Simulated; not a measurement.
Electrostatic potentials at the Be nuclei in CaBe13

Cell: a computed structure from the Materials Project (it need not be an observed phase), atoms as given.

Space group Fm-3c (No. 226); a = 10.2653 Å.

| site | Wyckoff | site symmetry | x | y | z |
| --- | --- | --- | --- | --- | --- |
| Ca | 8a | 432 | 0.7500 | 0.2500 | 0.2500 |
| Be3 | 8b | m-3. | 0.5000 | 0.0000 | 0.0000 |
| Be5 | 96i | m.. | 0.1122 | 0.5000 | 0.1763 |

One atom of each set is listed; the run and its k-mesh use a cell of 28 atoms with edges of 7.26, 7.26, 7.26 Å.

Computed with an electronic-structure code: DFT, r2SCAN, plane waves and PAW, scalar-relativistic, 500 eV cutoff, Γ-centred 6×6×6 k-points, Fermi–Dirac smearing 0.05 eV.

The potential at a nucleus is that of all electrons and the other nuclei. A higher potential binds the core electrons more strongly, so differences between sites of one element are the initial-state part of core-level shifts.

**Question.** Rank the Be sites by the potential at the nucleus, lowest first, and give each against the lowest.
A. Be3: 12 Be at 2.15 Å
B. Be5: 10 Be at 2.15–2.30 Å

**Answer.** A (0.00 V), B (0.57 V).

The run behind this (28 atoms in its input) needed 70 s (wall time) on one thread of Arm Neoverse V1. Command: `dft run input.yaml --threads 1 --pin off --max-ram 2560MiB --backend cpu --events-out ev --progress --plain --runs-dir out`. The host was shared, so the time is rough. The program was a development build.
